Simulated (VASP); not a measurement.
Mg4H9O8 (a cell with a defect): single point with PBEsol

The system is Mg4H9O8 (a cell with a defect).

```
Mg H O
1.0
    -5.44730    0.00000    0.00000
     0.00000   -6.29000    0.00000
     0.00000    0.00000    4.74000
Mg H O
4 9 8
Direct
  0.52366 0.24678 0.01196
  0.04457 0.01488 0.98595
  0.48436 0.73092 0.94254
  0.01558 0.48828 0.95991
  0.23597 0.23774 0.56059
  0.90820 0.27158 0.41276
  0.73334 0.01156 0.60610
  0.36785 0.96598 0.41821
  0.11494 0.77125 0.56314
  0.77932 0.70360 0.43629
  0.64364 0.44105 0.56830
  0.31486 0.52940 0.39954
  0.72227 0.88480 0.21981
  0.19987 0.24892 0.76125
  0.86221 0.24839 0.21608
  0.69138 0.99055 0.80337
  0.37213 0.98201 0.21341
  0.15860 0.75247 0.76060
  0.82636 0.75519 0.24546
  0.68144 0.49700 0.75541
  0.33692 0.49803 0.19975
```

| Item | Value |
| --- | --- |
| Program | VASP 6.6.1 |
| Task | single point |
| Functional | PBEsol |
| Potentials or basis | VASP PAW PBE potentials, release 64 (Mg, H, O) |
| Cutoff | 520 eV |
| k mesh | 2 × 2 × 2 |
| Occupations | gaussian, width 0.02 eV |
| Spin | no spin polarisation |

```
Largest force          : 0.448 eV/Å
Band gap on the k mesh : 4.02 eV, direct
```

Forces in eV/Å, atoms in the order of the input:
```
Mg   0.004 -0.007 -0.030
Mg   0.048  0.054 -0.078
Mg  -0.087 -0.055 -0.030
Mg  -0.037  0.026 -0.024
H   -0.048  0.002 -0.146
H   -0.058 -0.006  0.099
H    0.051 -0.135 -0.207
H    0.058  0.014  0.097
H    0.029 -0.010 -0.138
H   -0.082  0.236  0.211
H    0.029  0.091 -0.123
H   -0.018 -0.050  0.087
H    0.190 -0.183  0.362
O    0.014 -0.001  0.093
O    0.030  0.037 -0.151
O    0.005  0.010  0.074
O   -0.010 -0.014 -0.134
O   -0.034  0.049  0.118
O    0.034 -0.018  0.009
O   -0.083 -0.043  0.067
O   -0.036  0.005 -0.155
```

Levels at points of the mesh, in eV from the valence-band top:
```
           k point  band 28  band 29  band 30  band 31  band 32  band 33  band 34  band 35  band 36  band 37
(0.00, 0.00, 0.00)    -0.70    -0.60    -0.39    -0.15     0.00     4.02     7.55     8.00     8.19     8.25
(0.50, 0.00, 0.00)    -0.93    -0.48    -0.39    -0.26    -0.09     5.82     6.13     7.91     8.24     8.63
(0.00, 0.50, 0.00)    -0.98    -0.82    -0.74    -0.37    -0.14     5.54     5.74     8.35     8.83     8.96
(0.50, 0.50, 0.00)    -0.95    -0.66    -0.50    -0.40    -0.23     6.63     6.92     7.00     7.04     8.99
(0.00, 0.00, 0.50)    -0.72    -0.58    -0.46    -0.26    -0.08     5.80     7.58     8.05     8.21     8.38
(0.50, 0.00, 0.50)    -0.70    -0.61    -0.50    -0.47    -0.31     6.73     6.90     7.90     8.14     8.37
(0.00, 0.50, 0.50)    -0.98    -0.77    -0.64    -0.53    -0.25     6.58     6.70     8.51     8.91     9.03
(0.50, 0.50, 0.50)    -0.92    -0.72    -0.69    -0.52    -0.35     7.22     7.27     7.30     7.50     9.20
```

It took 80 s on 1 thread of Intel(R) Xeon(R) Platinum 8559C (Emerald Rapids), with other jobs on the host, peak memory 0.26 GiB.

Caveat: the k mesh is coarse (spacing up to 0.66 Å⁻¹), so the values aren't converged; the cell carries a net charge on a neutralising background, which shifts energy and pressure; the cell is charged against a uniform background, so pressure and absolute levels hang on convention; the PAW data sets were made with another functional, which shifts forces and pressure a little. As with any semilocal functional, this PBEsol gap is likely too small.
